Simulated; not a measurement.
# CaIn (Pm-3m): electronic heat capacity and spin susceptibility from the density of states

All numbers below come from DFT PBE, scalar-relativistic, plane waves, PAW.

Settings: cutoff 420 eV, Γ-centred mesh 12×12×12 on the computed 2-atom cell, Gaussian smearing of 0.10 eV; no spin polarisation.

Relaxed cell: Pm-3m, a = 3.862 Å, b = 3.862 Å, c = 3.862 Å, α = 90.00°, β = 90.00°, γ = 90.00°, 2 atoms in the primitive cell. Whether it is the stable form of this composition wasn't checked.

The density of states at the Fermi level is 0.973 states/eV in the cell of 2 atoms (1 formula unit; both spins, tetrahedra on a 18×18×18 mesh).

**Question.** What Sommerfeld coefficient and Pauli susceptibility does this give?

**Answer.** Per formula unit N(E_F) = 0.973 states/eV. γ = (π²/3) k_B² N(E_F) N_A = 2.357 mJ/(mol K²) per state/eV, so γ = 2.3 mJ/(mol K²), a mole of formula units. χ_P = μ_B² N(E_F) N_A = 3.23×10⁻⁵ emu/mol per state/eV gives 3.1×10⁻⁵ emu/mol. This is the bare band result: a measured γ of the same phase is as a rule larger by a factor 1 + λ from phonons and spin fluctuations, the spin part of χ is larger by the Stoner factor, and a measured χ also holds orbital and core terms. N(E_F) at one energy is sensitive to the mesh where the density of states has sharp peaks.

Cost: the PBE single point behind this (2 atoms in its input) took 15 s on one thread (processor not recorded). The program was a development build.
